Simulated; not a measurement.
Ga$_{2}$Se$_{3}$: V on a Ga site

Method: DFT PBEsol, scalar-relativistic, plane waves, PAW. Settings: 420 eV cutoff, 2×2×2 k-mesh, Gaussian smearing of 0.01 eV, collinear spin.

Host crystal, relaxed:

```cif
data_structure
_symmetry_space_group_name_H-M 'P 1'
_symmetry_Int_Tables_number 1
_cell_length_a 6.6715
_cell_length_b 6.6715
_cell_length_c 6.6715
_cell_angle_alpha 146.665
_cell_angle_beta 60.610
_cell_angle_gamma 130.941
_cell_volume 122.11
loop_
_atom_site_label
_atom_site_type_symbol
_atom_site_fract_x
_atom_site_fract_y
_atom_site_fract_z
_atom_site_occupancy
Ga1 Ga 0.66995 0.00977 0.66017 1
Ga2 Ga 0.34960 0.00977 0.33983 1
Se1 Se 0.38603 0.22993 0.15610 1
Se2 Se 0.07383 0.22993 0.84390 1
Se3 Se 0.77060 0.27060 0.50000 1
```

Supercell of 45 atoms, rows in host cell vectors: 0 -3 -3; 1 0 1; -2 0 1. Atoms relax at the host's cell, keeping the symmetry that the supercell leaves at the site. The cell is small, so energies carry finite-size errors of tenths of an eV. The host's Kohn–Sham gap is 0.51 eV. Atoms are taken from and returned to the elements' standard states. Charged cells are corrected for image charges with the computed static dielectric tensor (mean 11.8) and aligned with the host's potential at far atoms (alignment terms reach 0.06 eV; the program doubts the alignment in some charges, where it is up to 0.04 eV). No band-filling term is added, and the Fermi level counts from the host's valence band top.

Defect: V on a Ga site set at (0.670, 0.010, 0.660) of the host cell. Before relaxation its nearest neighbours are 1 Se at 2.34 Å, 1 Se at 2.44 Å, 2 Se at 2.46 Å.

| charge | E_f at the valence band top (eV) | over the neutral state (eV) | moment (μB) | largest move (Å) | atoms near the site |
| --- | --- | --- | --- | --- | --- |
| +1 | 0.93 | 0.19 | 1.86 | 0.20 | 1 Se at 2.29 Å, 1 Se at 2.39 Å, 2 Se at 2.40 Å |
| 0 | 0.74 | 0.00 | 2.00 | 0.14 | 1 Se at 2.31 Å, 1 Se at 2.41 Å, 2 Se at 2.42 Å |
| -1 | 1.47 | 0.74 | 2.75 | 0.14 | 1 Se at 2.35 Å, 1 Se at 2.45 Å, 2 Se at 2.46 Å |

Among the charges computed the stable one is 0 at the valence band top and stays so across the gap. In charge +1, -1 the extra carrier would gain by moving to a band edge of the host, so it isn't bound in the gap. In charge +1, -1 the cell has partly filled bands: a level of the defect may be part filled, the carrier may sit in the host's bands, or levels may cross between the k points, so transitions that involve it are doubtful. Fractional moments come from partly filled bands of the small cell.

Timing: 7 of the runs behind this took 1.5 s to 12 min of wall time each (median 48 s), on 1 to 4 threads of Arm Neoverse V2 or Intel Xeon 6975P-C (Granite Rapids), where recorded. Among them: PBEsol single point, 48 s on 4 threads; PBEsol relaxation (3 runs), 8.1 to 12 min each on 4 threads. Launch command of the longest: `dft run input.yaml --threads 4 --pin off --max-ram 10240MiB --backend cpu --events-out ev --progress --plain --runs-dir out`. The times give a sense of scale, and aren't a controlled comparison. Some machines were shared, and the program was a development build.
